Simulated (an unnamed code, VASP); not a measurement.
Given: the input of a run of the unnamed code on LuH2.

The input input.yaml:

```yaml
crystal:
  lattice:
    - [0.0, 2.5165, 2.5165]
    - [2.5165, 0.0, 2.5165]
    - [2.5165, 2.5165, 0.0]
  atoms:
    - { symbol: Lu, position: [0.0, 0.0, 0.0] }
    - { symbol: H, position: [0.75, 0.75, 0.75] }
    - { symbol: H, position: [0.25, 0.25, 0.25] }
hamiltonian:
  xc: pbesol
  pseudopotentials: { kind: paw }
kpoints:
  mp_grid: { grid: [9, 9, 9] }
scf:
  occupations: { method: fermi_dirac, width: 0.05 }
output:
  forces: true
  stress: true
  eigenvalues: true
```

Potentials or basis: unnamed-code PAW.

The run is started by

```sh
$ dft run input.yaml --threads 2 --pin off --max-ram 5632MiB --backend cpu --events-out ev --progress --plain --runs-dir out
```

Question: Translate it to VASP 6.6.1. Potentials there: VASP PAW PBE potentials, release 64 (Lu, H).

Answer: As run (the cutoff follows the program's own potentials):

INCAR

```
PREC = Accurate
ENCUT = 520
EDIFF = 1E-7
ISMEAR = -1
SIGMA = 0.05
LREAL = F
LASPH = T
NELM = 80
ALGO = Normal
ISIF = 2
LWAVE = F
LCHARG = F
GGA = PS
NBANDS = 20
```

Contents of KPOINTS:

```
regular mesh
0
Gamma
  9 9 9
```

Contents of POSCAR:

```
LuH2
1.0
    0.0000000000      2.5165000000      2.5165000000
    2.5165000000      0.0000000000      2.5165000000
    2.5165000000      2.5165000000      0.0000000000
Lu H
1 2
Direct
    0.0000000000      0.0000000000      0.0000000000
    0.7500000000      0.7500000000      0.7500000000
    0.2500000000      0.2500000000      0.2500000000
```

Potentials or basis: VASP PAW PBE potentials, release 64 (Lu, H).

Run with:

```bash
$ cat potpaw_PBE.64/Lu/POTCAR potpaw_PBE.64/H/POTCAR > POTCAR
$ mpirun -np 1 vasp_std > vasp.out
```

Both were run:

|  | VASP | unnamed code | unnamed code less VASP |
| --- | --- | --- | --- |
| gap on the k mesh at the Fermi level (eV) | none | none | - |
| pressure (GPa) | -3.8 | -4.0 | -0.27 |

A gap of «none» marks a metal or a gap that the smearing closes.

Caveats: the PAW data sets were made with another functional, which shifts forces and pressure a little (VASP); the PAW data sets come from PBE, with cores solved anew for the run's functional, which leaves a small shift of forces and pressure (unnamed code). Spin-orbit coupling is left out, which matters for the levels of Lu.

Time and hardware:

- unnamed code: 0.79 s of wall time on 2 threads of an Arm Neoverse V2, started by `dft run input.yaml --threads 2 --pin off --max-ram 5632MiB --backend cpu --events-out ev --progress --plain --runs-dir out`.

Each time is that of a single run on a host shared with other jobs, which can slow it. A run may also have computed things that aren't shown. The unnamed code was a development build. These times show the scale of the cost.
